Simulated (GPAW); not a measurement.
# RbCl (Fm-3m) in GPAW: further runs

The runs below take RbCl through band structure, equation of state, with PBEsol, r2SCAN.

Everything below comes from runs of GPAW 26.7.0. Logs are shortened: lines on timing, memory, paths and dates and some standing lists are left out, and cuts for length are marked. The log counts tension as positive stress, the text compression.

## 1. Starting point

It takes space group Fm-3m (No. 225, cubic). Conventional cell: a = 6.548 Å, b = 6.548 Å, c = 6.548 Å, α = 90.00°, β = 90.00°, γ = 90.00°. Rb (site symmetry m-3m) is surrounded by 6 Cl at 3.27 Å. Around Cl (site symmetry m-3m) lie 6 Rb at 3.27 Å.

## 2. Band structure, PBEsol

Contents of run.py:

```python
from ase import Atoms
from ase.dft.bandgap import bandgap
from ase.io import write
from ase.units import GPa
from gpaw import GPAW, PW, setup_paths

setup_paths.insert(0, '.')

atoms = Atoms(['Rb', 'Cl'],
              cell=[[0.0, 3.274, 3.274],
                    [3.274, 0.0, 3.274],
                    [3.274, 3.274, 0.0]],
              scaled_positions=[[0.0, 0.0, 0.0],
                                [0.5, 0.5, 0.5]],
              pbc=True)

calc = GPAW(mode=PW(600),
            xc='PBEsol',
            kpts={'size': (7, 7, 7), 'gamma': True},
            occupations={'name': 'fermi-dirac', 'width': 0.05},
            nbands=16,
            convergence={'density': 1e-05, 'energy': 1e-05},
            maxiter=150,
            txt='gpaw.txt')
atoms.calc = calc
energy = atoms.get_potential_energy()
forces = atoms.get_forces()
stress = atoms.get_stress()
calc.write('gs.gpw')
write('result.traj', atoms)
print(f'Energy: {energy:.6f} eV')
print('Forces (eV/A):')
print(forces.round(4))
print('Stress (GPa):', (stress / GPa).round(3))
print('Fermi level:', round(calc.get_fermi_level(), 4), 'eV')
print(f'Gap: {bandgap(calc)[0]:.4f} eV, direct: {bandgap(calc, direct=True)[0]:.4f} eV')

path = atoms.cell.bandpath('GXWKGLUWLK,UX', npoints=80, eps=1e-4)
bs_calc = calc.fixed_density(kpts=path, symmetry='off', nbands=30,
                             convergence={'bands': 'CBM+6.0', 'eigenstates': 1e-6}, txt='bands.txt')
bs = bs_calc.band_structure()
bs.write('bs.json')
print(f'Gap on the path: {bandgap(bs_calc)[0]:.4f} eV')
```

Potentials or basis: PAW data sets generated in the run's folder for this functional, pw.

The run is started by

```bash
gpaw-setup -f PBEsol Cl Rb
OMP_NUM_THREADS=1 python run.py
```

gpaw.txt:

```text
__  _  _
 | _ |_)|_||  |
 |__||  | ||/\| - 26.7.0

Input parameters:
  mode=PW(ecut=600.0),
  convergence={'density': 1e-05, 'energy': 1e-05},
  kpts=MonkhorstPack(size=(7, 7, 7), gamma=True),
  maxiter=150,
  nbands=16,
  occupations=Occupations(name='fermi-dirac', width=0.05),
  xc=XC(name='PBEsol')

Diagonalizing LCAO Hamiltonian
Converting LCAO to pw mode

                 Cl

       Rb

Atoms  # Å, Bohr magnetons
|   | symbol |        x |        y |        z |    initial magnetic moments |
|---|--------|----------|----------|----------|-----------------------------|
| 0 |     Rb | 0.000000 | 0.000000 | 0.000000 | ( 0.0000,  0.0000,  0.0000) |
| 1 |     Cl | 3.274000 | 3.274000 | 3.274000 | ( 0.0000,  0.0000,  0.0000) |

Unit cell  # Å
| periodic |        x |        y |        z |  lengths |    angles |
|----------|----------|----------|----------|----------|-----------|
|      yes | 0.000000 | 3.274000 | 3.274000 | 4.630135 | 60.000000 |
|      yes | 3.274000 | 0.000000 | 3.274000 | 4.630135 | 60.000000 |
|      yes | 3.274000 | 3.274000 | 0.000000 | 4.630135 | 60.000000 |

Number of symmetries: 48
Symmetry operations  # r_c * U_cc + t_c -> r_c
|    | kind |            matrix            |
|----|------|------------------------------|
|  0 |  σ   |  1, 0, 0,  1, 0,-1,  1,-1, 0 |
|  1 |  C2  |  1, 0, 0,  1,-1, 0,  1, 0,-1 |
|  2 |  E   |  1, 0, 0,  0, 1, 0,  0, 0, 1 |
|  3 |  σ   |  1, 0, 0,  0, 0, 1,  0, 1, 0 |
|  4 |  C4  |  1, 0,-1,  1, 0, 0,  1,-1, 0 |
|  5 |  S6  |  1, 0,-1,  1,-1, 0,  1, 0, 0 |
|  6 |  σ   |  1, 0,-1,  0, 1,-1,  0, 0,-1 |
|  7 |  C3  |  1, 0,-1,  0, 0,-1,  0, 1,-1 |
|  8 |  S6  |  1,-1, 0,  1, 0, 0,  1, 0,-1 |
|  9 |  C4  |  1,-1, 0,  1, 0,-1,  1, 0, 0 |
| 10 |  C3  |  1,-1, 0,  0,-1, 1,  0,-1, 0 |
| 11 |  σ   |  1,-1, 0,  0,-1, 0,  0,-1, 1 |
| 12 |  σ   |  0, 1, 0,  1, 0, 0,  0, 0, 1 |
| 13 |  C4  |  0, 1, 0,  0, 1,-1, -1, 1, 0 |
| 14 |  C3  |  0, 1, 0,  0, 0, 1,  1, 0, 0 |
| 15 |  S6  |  0, 1, 0, -1, 1, 0,  0, 1,-1 |
| 16 |  C2  |  0, 1,-1,  1, 0,-1,  0, 0,-1 |
| 17 |  σ   |  0, 1,-1,  0, 1, 0, -1, 1, 0 |
| 18 |  S4  |  0, 1,-1,  0, 0,-1,  1, 0,-1 |
| 19 |  C4  |  0, 1,-1, -1, 1, 0,  0, 1, 0 |
| 20 |  C3  |  0, 0, 1,  1, 0, 0,  0, 1, 0 |
| 21 |  σ   |  0, 0, 1,  0, 1, 0,  1, 0, 0 |
| 22 |  S6  |  0, 0, 1,  0,-1, 1, -1, 0, 1 |
| 23 |  C4  |  0, 0, 1, -1, 0, 1,  0,-1, 1 |
| 24 |  S4  |  0, 0,-1,  1, 0,-1,  0, 1,-1 |
| 25 |  C3  |  0, 0,-1,  0, 1,-1,  1, 0,-1 |
| 26 |  C2  |  0, 0,-1,  0,-1, 0, -1, 0, 0 |
| 27 |  S6  |  0, 0,-1, -1, 0, 0,  0,-1, 0 |
| 28 |  S4  |  0,-1, 1,  1,-1, 0,  0,-1, 0 |
| 29 |  C4  |  0,-1, 1,  0, 0, 1, -1, 0, 1 |
| 30 |  C2  |  0,-1, 1,  0,-1, 0,  1,-1, 0 |
| 31 |  σ   |  0,-1, 1, -1, 0, 1,  0, 0, 1 |
| 32 |  C3  |  0,-1, 0,  1,-1, 0,  0,-1, 1 |
| 33 |  S6  |  0,-1, 0,  0, 0,-1, -1, 0, 0 |
| 34 |  S4  |  0,-1, 0,  0,-1, 1,  1,-1, 0 |
| 35 |  C2  |  0,-1, 0, -1, 0, 0,  0, 0,-1 |
| 36 |  C2  | -1, 1, 0,  0, 1, 0,  0, 1,-1 |
| 37 |  S6  | -1, 1, 0,  0, 1,-1,  0, 1, 0 |
| 38 |  S4  | -1, 1, 0, -1, 0, 1, -1, 0, 0 |
| 39 |  C3  | -1, 1, 0, -1, 0, 0, -1, 0, 1 |
| 40 |  S6  | -1, 0, 1,  0, 0, 1,  0,-1, 1 |
| 41 |  C2  | -1, 0, 1,  0,-1, 1,  0, 0, 1 |
| 42 |  C3  | -1, 0, 1, -1, 1, 0, -1, 0, 0 |
| 43 |  S4  | -1, 0, 1, -1, 0, 0, -1, 1, 0 |
| 44 |  C2  | -1, 0, 0,  0, 0,-1,  0,-1, 0 |
| 45 |  i   | -1, 0, 0,  0,-1, 0,  0, 0,-1 |
| 46 |  σ   | -1, 0, 0, -1, 1, 0, -1, 0, 1 |
| 47 |  C2  | -1, 0, 0, -1, 0, 1, -1, 1, 0 |

BZ-sampling:
  Number of BZ points: 343
  Number of IBZ points: 20

  Monkhorst-Pack size: [7, 7, 7]
  Monkhorst-Pack shift: [0, 0, 0]

K-points  # in reciprocal-cell coordinates
|     |                                coordinates |     weight |
|-----|--------------------------------------------|------------|
|   0 | (  0.00000000,   0.00000000,   0.00000000) | 0.00291545 |
|   1 | (  0.14285714,   0.14285714,   0.00000000) | 0.01749271 |
|   2 | (  0.14285714,   0.14285714,   0.14285714) | 0.02332362 |
|   3 | (  0.28571429,   0.14285714,   0.14285714) | 0.03498542 |
|   4 | (  0.28571429,   0.28571429,   0.00000000) | 0.01749271 |
|   5 | (  0.28571429,   0.28571429,   0.14285714) | 0.06997085 |
|   6 | (  0.28571429,   0.28571429,   0.28571429) | 0.02332362 |
|   7 | (  0.42857143,  -0.28571429,  -0.28571429) | 0.03498542 |
|   8 | (  0.42857143,   0.28571429,  -0.42857143) | 0.13994169 |
|   9 | (  0.42857143,   0.28571429,  -0.28571429) | 0.06997085 |
| ... |                                            |            |
|  19 | (  0.42857143,   0.42857143,   0.42857143) | 0.02332362 |

Plane wave coefficients: 2397
Cutoff: 600.0 eV

Spin-components: 1 (collinear spins)
Bands:           16
Projectors:      10
Spin-degeneracy: 2
Datatype:        complex128

Parallelization:
  kpt:    1
  domain: 1
  band:   1

Density:
  Valence electrons: 16.0
  Components: 1
  Grid points: [27 27 27]
  Charge: 0.0  # |e|

Potential:
  Grid points: [27 27 27]

species:
  Rb:
    name:    Rubidium
    Z:       37.0
    valence: 9
    core:    28
    charge:  0.0  # [|e|]
    compensation charges:
      type: gauss
      rc: 0.38  # [Å]
      lmax: 2
    cutoffs:
      filter: 2.43  # [Å]
      core: 1.99  # [Å]
    projectors
    | kind |    occ | energy [eV] | rcut [Å] |
    |------|--------|-------------|----------|
    |   4s |  2.000 |     -31.891 |    1.376 |
    |   5s |  1.000 |      -2.222 |    1.376 |
    |   4p |  6.000 |     -15.981 |    1.270 |
    |    p |        |      11.231 |    1.270 |
    |    d |        |       0.000 |    1.217 |

    Using partial waves for Rb as LCAO basis

  Cl:
    name:    Chlorine
    Z:       17.0
    valence: 7
    core:    10
    charge:  0.0  # [|e|]
    compensation charges:
      type: gauss
      rc: 0.25  # [Å]
      lmax: 2
    cutoffs:
      filter: 1.40  # [Å]
      core: 1.49  # [Å]
    projectors
    | kind |    occ | energy [eV] | rcut [Å] |
    |------|--------|-------------|----------|
    |   3s |  2.000 |     -20.615 |    0.794 |
    |   3p |  5.000 |      -8.561 |    0.794 |
    |    s |        |       6.597 |    0.794 |
    |    p |        |      18.651 |    0.794 |
    |    d |        |       0.000 |    0.794 |

    Using partial waves for Cl as LCAO basis

Reference energy: -93589.035909  # eV

eigensolver:
  PPCG
  Converge bands: occupied
  niter=2

density mixing:
  MSR1-Mixer
  Pratt-step length: 0.05
  Maximum mixing coefficient: 0.75
  Old densities: 10
  SVD Regularization: 0.005
  Good broyden scale: 1.0
  Trust region scale: 1.0
  Backstep threshold: 4.0
  History deletion threshold: 6.0
  Fourier metric: weight=20.0, sigma=0.015

occupation numbers:
  Fermi-Dirac:
    width: 0.0500  # eV

poisson solver:
  ecut: 4800.0  # eV

xc functional:
  name: PBEsol with 2 nearest neighbor stencil

convergence criteria:
- Maximum integral of absolute [dens]ity change: 1e-05 electrons / valence electron
- Maximum [total energy] change in last 3 cyles: 1e-05 eV / valence electron
- Maximum integral of absolute [eigenst]ate change: 4e-08 eV^2 / valence electron
maximum number of iterations: 150

SCF iterations
|iter     | |      energy | eigst |  dens |
|---------|-|-------------|-------|-------|
|iter:   1| |   -7.037597 | -0.83 |       |
|iter:   2| |   -6.994752 | -2.84 | -1.27 |
|iter:   3| |   -6.833833 | -2.15 | -1.31 |
|iter:   4| |   -6.840262 | -3.62 | -1.74 |
|iter:   5| |   -6.843421 | -4.20 | -2.13 |
|iter:   6| |   -6.843561 | -5.54 | -2.94 |
|iter:   7| |   -6.843580c| -6.51 | -3.40 |
|iter:   8| |   -6.843581c| -7.38 | -4.11 |
|iter:   9| |   -6.843581c| -7.98c| -4.96 |
|iter:  10| |   -6.843581c| -8.48c| -5.40c|

Converged in 10 steps
Energy contributions relative to reference atoms: (reference = -93589.035909)

Energy contributions:
  Kinetic:           7.572185
  Coulomb:          -7.317121
  Zero:              0.004529
  External:          0.000000
  Xc:               -7.103174
  Entropy:          -0.000000
  Spinorbit:         0.000000
  ----------------------------
  Free energy:      -6.843581
  Extrapolated:     -6.843581

dipole moment: (-25.040290, -25.040290, -25.040290)  # |e|*Ang

Fermi level: 1.659
Eigenvalues  # (at kpt = [0.000, 0.000, 0.000])
| band index |      eig [eV] | occ [0-2] |
|------------|---------------|-----------|
|          0 |       -24.050 |     2.000 |
|          1 |       -12.200 |     2.000 |
|          2 |        -8.121 |     2.000 |
|          3 |        -8.121 |     2.000 |
|          4 |        -8.121 |     2.000 |
|          5 |        -0.219 |     2.000 |
[... 8 lines left out ...]
|         14 |        11.739 |     0.000 |
|         15 |        17.484 |     0.000 |

Gap: 4.890 eV
Transition (v -> c):
  (s=0, k=0, n=7, [0.00, 0.00, 0.00]) -> (s=0, k=0, n=8, [0.00, 0.00, 0.00])
No difference between direct/indirect transitions

Forces  # eV/Ang
|        x |        y |        z |
|----------|----------|----------|
| -0.00000 | -0.00000 | -0.00000 |  # Rb   0
|  0.00000 | -0.00000 |  0.00000 |  # Cl   1

Stress tensor  # eV/Ang^3
|         x |         y |        z |
|-----------|-----------|----------|
|  0.000366 | -0.000000 | 0.000000 |
| -0.000000 |  0.000366 | 0.000000 |
|  0.000000 |  0.000000 | 0.000366 |

# Writing to gs.gpw (mode='')
```

Run time: 76 s. Hardware: 1 thread of Arm Neoverse V1, shared host; peak memory 0.31 GiB.

Results:

```
Free energy             : -6.8436 eV
Pressure                : -0.1 GPa
Band gap on the k mesh  : 4.89 eV, direct
Band gap along the path : 4.89 eV, direct
```

Levels at the corners of the path, in eV from the valence-band top:
| point | band 4 | band 5 | band 6 | band 7 | band 8 | band 9 | band 10 | band 11 | band 12 | band 13 |
| --- | --- | --- | --- | --- | --- | --- | --- | --- | --- | --- |
| Γ | -7.90 | -7.90 | 0.00 | 0.00 | 0.00 | 4.89 | 7.90 | 7.90 | 7.90 | 8.88 |
| X | -8.01 | -8.01 | -0.33 | -0.10 | -0.10 | 6.07 | 8.01 | 9.64 | 10.00 | 10.36 |
| W | -8.10 | -7.89 | -0.47 | -0.25 | -0.25 | 7.57 | 7.57 | 9.29 | 9.33 | 11.56 |
| K | -7.98 | -7.96 | -0.42 | -0.29 | -0.23 | 6.83 | 8.63 | 9.02 | 9.72 | 10.81 |
| Γ | -7.90 | -7.90 | 0.00 | 0.00 | 0.00 | 4.89 | 7.90 | 7.90 | 7.90 | 8.88 |
| L | -7.92 | -7.87 | -0.91 | -0.36 | -0.36 | 7.64 | 7.92 | 10.15 | 10.15 | 11.24 |
| U | -7.98 | -7.96 | -0.42 | -0.29 | -0.23 | 6.83 | 8.63 | 9.02 | 9.72 | 10.81 |
| W | -8.10 | -7.89 | -0.47 | -0.25 | -0.25 | 7.57 | 7.57 | 9.29 | 9.33 | 11.56 |
| L | -7.92 | -7.87 | -0.91 | -0.36 | -0.36 | 7.64 | 7.92 | 10.15 | 10.15 | 11.24 |
| K | -7.98 | -7.96 | -0.42 | -0.29 | -0.23 | 6.83 | 8.63 | 9.02 | 9.72 | 10.81 |
| U | -7.98 | -7.96 | -0.42 | -0.29 | -0.23 | 6.83 | 8.63 | 9.02 | 9.72 | 10.81 |
| X | -8.01 | -8.01 | -0.33 | -0.10 | -0.10 | 6.07 | 8.01 | 9.64 | 10.00 | 10.36 |

PBEsol gaps usually lie below the measured ones, often by a third to a half.

## 3. Equation of state, PBEsol

Contents of run.py:

```python
from ase import Atoms
from ase.eos import EquationOfState
from ase.io import Trajectory
from ase.units import GPa
from gpaw import GPAW, PW, setup_paths

setup_paths.insert(0, '.')

atoms = Atoms(['Rb', 'Cl'],
              cell=[[0.0, 3.274, 3.274],
                    [3.274, 0.0, 3.274],
                    [3.274, 3.274, 0.0]],
              scaled_positions=[[0.0, 0.0, 0.0],
                                [0.5, 0.5, 0.5]],
              pbc=True)

traj = Trajectory('eos.traj', 'w')
volumes, energies = [], []
for x in [0.94, 0.96, 0.98, 1.0, 1.02, 1.04, 1.06]:
    a = atoms.copy()
    a.set_cell(atoms.cell * x**(1 / 3), scale_atoms=True)
    calc = GPAW(mode=PW(600),
                xc='PBEsol',
                kpts={'size': (7, 7, 7), 'gamma': True},
                occupations={'name': 'fermi-dirac', 'width': 0.05},
                nbands=16,
                convergence={'density': 1e-05, 'energy': 1e-05},
                maxiter=150,
                txt=f'eos-{x:.2f}.txt')
    a.calc = calc
    energies.append(a.get_potential_energy(force_consistent=True))
    volumes.append(a.get_volume())
    p = -a.get_stress()[:3].mean() / GPa
    calc.write(f'eos-{x:.2f}.gpw')
    traj.write(a)
    print(f'{x:.2f} {volumes[-1]:10.4f} A^3 {energies[-1]:14.6f} eV {p:9.3f} GPa', flush=True)

v0, e0, B = EquationOfState(volumes, energies, eos='birchmurnaghan').fit()
print(f'V0 = {v0:.4f} A^3, E0 = {e0:.6f} eV, B0 = {B / GPa:.2f} GPa')
```

Potentials or basis: PAW data sets generated in the run's folder for this functional, pw.

The run is started by

```bash
gpaw-setup -f PBEsol Cl Rb
OMP_NUM_THREADS=1 python run.py
```

Wall time 1.9 min (1 thread of Arm Neoverse V1, shared host); peak memory 0.24 GiB.

The run converged. Its results:

* Equilibrium volume: 35.11 Å³/atom
* Bulk modulus: 16.5 GPa
* Pressure derivative of the bulk modulus: 5.1

Energy against volume, from the lowest point:
```
volume (Å³/atom)  energy (meV/atom)
          32.989               7.54
          33.690               3.24
          34.392               0.80
          35.094               0.00
          35.796               0.66
          36.498               2.59
          37.200               5.67
```

(Part 1 of 2 ends here.)
